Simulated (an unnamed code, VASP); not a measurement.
# YN: VASP beside the unnamed code

INCAR

```
SYSTEM = YN
ALGO = Normal
EDIFF = 1E-6
ENCUT = 520
GGA = PE
ISIF = 2
ISMEAR = 0
LASPH = .True.
LCHARG = .False.
LREAL = .False.
LWAVE = .False.
NBANDS = 24
NELM = 100
PREC = Accurate
SIGMA = 0.05
```

The input KPOINTS:

```
k-points
0
Gamma
  12 12 8
  0 0 0
```

POSCAR

```
YN
1.0
    3.8604193685      0.0807974082      0.0000000000
   -1.8602370761      3.3836409006      0.0000000000
    0.0000000000      0.0000000000      4.7288446678
Y N
2 2
Direct
    0.3361098608      0.6342806476      0.7500000000
    0.6342806476      0.3361098608      0.2500000000
    0.3266005530      0.7030089386      0.2500000000
    0.7030089386      0.3266005530      0.7500000000
```

Input for the unnamed code:

```yaml
crystal:
  lattice:
    - [3.8604193685, 0.0807974082, 0.0]
    - [-1.8602370761, 3.3836409006, 0.0]
    - [0.0, 0.0, 4.7288446678]
  atoms:
    - { symbol: "Y", position: [0.3361098608, 0.6342806476, 0.75] }
    - { symbol: "Y", position: [0.6342806476, 0.3361098608, 0.25] }
    - { symbol: "N", position: [0.326600553, 0.7030089386, 0.25] }
    - { symbol: "N", position: [0.7030089386, 0.326600553, 0.75] }
basis:
  ecutwfc: 420
kpoints:
  mp_grid: { grid: [12, 12, 8] }
hamiltonian:
  xc: pbe
scf:
  occupations: { method: gaussian, width: 0.05 }
output:
  forces: true
  stress: true
  eigenvalues: true
  populations: true
```

Alike in both runs: task single point; functional PBE; k mesh 12 × 12 × 8; occupations gaussian, width 0.05 eV; no spin polarisation.

```csv
,VASP,unnamed code
version,VASP 6.6.1,unnamed code
potentials or method,"VASP PAW PBE potentials, release 64 (Y_sv, N)","scalar-relativistic, plane waves, PAW"
plane-wave cutoff (eV),520,420
valence electrons in the cell,32,32
```

The unnamed code gave:

- gap on the k mesh at the Fermi level (eV): 1.06
- least direct gap on the mesh (eV): 1.13
- pressure (GPa): 16.1
- largest component of the traceless stress (GPa): 3.34
- rms of the force components (eV/Å): 0.899

**Question.** Which values does VASP return?

**Answer.** gap on the k mesh at the Fermi level (eV): 1.06; least direct gap on the mesh (eV): 1.12; pressure (GPa): 15.9; largest component of the traceless stress (GPa): 3.33; rms of the force components (eV/Å): 0.901.

Atom by atom the forces differ by 0.002 eV/Å (rms over components). The unnamed code warned: «near_symmetry_operations_not_taken».

Caveats: so large a pressure means that the cell lies far from this level's equilibrium, or that cutoff or potentials fall short (VASP); forces of over 1 eV/Å show positions far from the minimum, so gaps and moduli don't describe the material at rest. A k mesh can miss the band edges.
